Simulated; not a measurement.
Debugging a convergence test of the plane-wave cutoff of GdCo₃B₂, space group P6/mmm (Python API).

`POSCAR`
```text
GdCo3B2
1.0
   5.05900000    0.00000000    0.00000000
  -2.52950000    4.38122252    0.00000000
   0.00000000    0.00000000    3.01900000
Gd Co B
1 3 2
Direct
   0.00000000    0.00000000    0.00000000
   0.50000000    0.00000000    0.50000000
   0.50000000    0.50000000    0.50000000
   0.00000000    0.50000000    0.50000000
   0.33333333    0.66666667    0.00000000
   0.66666667    0.33333333    0.00000000
```

Notebook, run cell by cell (the value of a cell's last expression is shown):

**Cell 1**
```python
import dft as az
from ase.io import read
import pandas as pd
```

**Cell 2**
```python
atoms = read('POSCAR', format='vasp')
system = az.Crystal.from_ase(atoms).moments(Gd=7, Co=2.5)
```

**Cell 3**
```python
base = (
    system.calculation()
    .functional('LDA')
    .kpoints(mesh=(6, 6, 8))
    .occupations(az.OccupationsMethod.FERMI_DIRAC, width=0.1)
    .scf(tolerance=1e-09)
)
```

**Cell 4**
```python
rows = []
for value in [300, 350, 400, 450]:
    report = base.basis(value).run(threads=1, backend='cpu').report
    rows.append((value, report['free_energy_ev'] / len(report['lattice']['sites']), report['n_iterations'], report['magnetization_mub'], report['n_pw']))
```
Output:
```text
Traceback (most recent call last):
  File "<cell 4>", line 3, in <module>
    report = base.basis(value).run(threads=1, backend='cpu').report
             ~~~~~~~~~~~~~~~~~~~~~^^^^^^^^^^^^^^^^^^^^^^^^^^
  ...
dft.RefusalError: inconsistent input (magnetization.spin_polarized): false but per-atom `spin:`, `per_species`, `initial_magnetization`, `magnetic_field`, or `spin_locking` is set
```

Why does it end like this?

The fault: starting moments are set with no spin treatment. The change:

```diff
--- before
+++ after
@@
     .occupations(az.OccupationsMethod.FERMI_DIRAC, width=0.1)
+    .spin('collinear')
     .scf(tolerance=1e-09)
```

Notebook, run cell by cell (the value of a cell's last expression is shown):

(earlier cells as before)

In [3]:
```python
base = (
    system.calculation()
    .functional('LDA')
    .kpoints(mesh=(6, 6, 8))
    .occupations(az.OccupationsMethod.FERMI_DIRAC, width=0.1)
    .spin('collinear')
    .scf(tolerance=1e-09)
)
```

In [4]:
```python
rows = []
for value in [300, 350, 400, 450]:
    report = base.basis(value).run(threads=1, backend='cpu').report
    rows.append((value, report['free_energy_ev'] / len(report['lattice']['sites']), report['n_iterations'], report['magnetization_mub'], report['n_pw']))
```
```text
DeckWarning: basis.ecutwfc = 300 eV is below the records' recommended 420 eV, and the density's cutoff is lower with it unless basis.ecutrho_ratio is high enough to keep the records' density cutoff: compare with a run at a higher cutoff
DeckWarning: basis.ecutwfc = 350 eV is below the records' recommended 420 eV, and the density's cutoff is lower with it unless basis.ecutrho_ratio is high enough to keep the records' density cutoff: compare with a run at a higher cutoff
DeckWarning: basis.ecutwfc = 400 eV is below the records' recommended 420 eV, and the density's cutoff is lower with it unless basis.ecutrho_ratio is high enough to keep the records' density cutoff: compare with a run at a higher cutoff
```

In [5]:
```python
table = pd.DataFrame(rows, columns=['cutoff (eV)', 'F/atom (eV)', 'iterations', 'moment (muB)', 'plane waves'])
table.round(5)
```
Out [5]:
```text
   cutoff (eV)  F/atom (eV)  iterations  moment (muB)  plane waves
0          300  -4102.61239          14       6.92348          795
1          350  -4102.95813          16       6.91523          975
2          400  -4102.99368          14       6.91336         1191
3          450  -4102.99652          15       6.91326         1469
```

In [6]:
```python
# differences from the last row
for row in rows[:-1]:
    shift = 1000 * (row[1] - rows[-1][1])
    print(f'{row[0]}: {shift:+.2f} meV/atom' + ('  (within 2 meV)' if abs(shift) < 2 else ''))
```
```text
300: +384.13 meV/atom
350: +38.39 meV/atom
400: +2.83 meV/atom
```

What to keep in mind:
- Open f shells: without a Hubbard U, without spin-orbit coupling; the state reached hangs on the start and needn't be the lowest.
- The mesh is modest for a metal, so energies can be off by several to tens of meV an atom and pressures by half a GPa or more; differences at equal mesh fare better.
- The starting cell is as deposited in a crystallographic database; the results hold for this polymorph, which needn't be the stable one.
- Warnings are shown shortened and without file and line.
- Shifts are counted from the last row, which is itself no proven limit.
- Finished in 110 s on 1 thread of Arm Neoverse V1 (shared host), peak memory 0.69 GiB.
